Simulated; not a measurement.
Cell and atoms are relaxed with the symmetry kept. Start:

Space group Fm-3m (No. 225). a = 5.617 Å, b = 5.617 Å, c = 5.617 Å, α = 90.00°, β = 90.00°, γ = 90.00°
```
atom site symmetry x y z
  Ge    4a m-3m  0.0000  0.0000  0.0000
  Se    4b m-3m  0.5000  0.0000  0.0000
```

These are results of DFT PBE+D3(BJ), scalar-relativistic, plane waves, PAW, not measurements.

Plane waves to 420 eV, a k mesh through Γ of 12×12×12 on the computed 2-atom cell and Gaussian smearing (0.01 eV); no spin polarisation.

Problem. What does it relax to?

Solution. The volume falls by 0.38 Å³/atom to 21.78 Å³/atom, and the energy falls by 1.3 meV/atom. Final structure:
```xyz
2
Lattice="0.0000 2.7925 2.7925 2.7925 0.0000 2.7925 2.7925 2.7925 0.0000" Properties=species:S:1:pos:R:3 pbc="T T T"
Ge    0.0000    0.0000    0.0000
Se    2.7925    2.7925    2.7925
```

An atom lies near a switch of its D3 coefficient C6 between reference coordination numbers, so the dispersion energy changes steeply there and can make or shift the minimum.

This rock-salt form isn't the usual stable structure of the compound.

Run time: a run of the PBE+D3(BJ) cell relaxation behind this (2 atoms in its input) took 27 s (wall time) on one thread of Arm Neoverse N1. Launch command: `dft run input.yaml --threads 1 --pin off --max-ram 2560MiB --backend cpu --events-out ev --progress --plain --runs-dir out`. The host was shared, so the time is rough. The program was a development build.
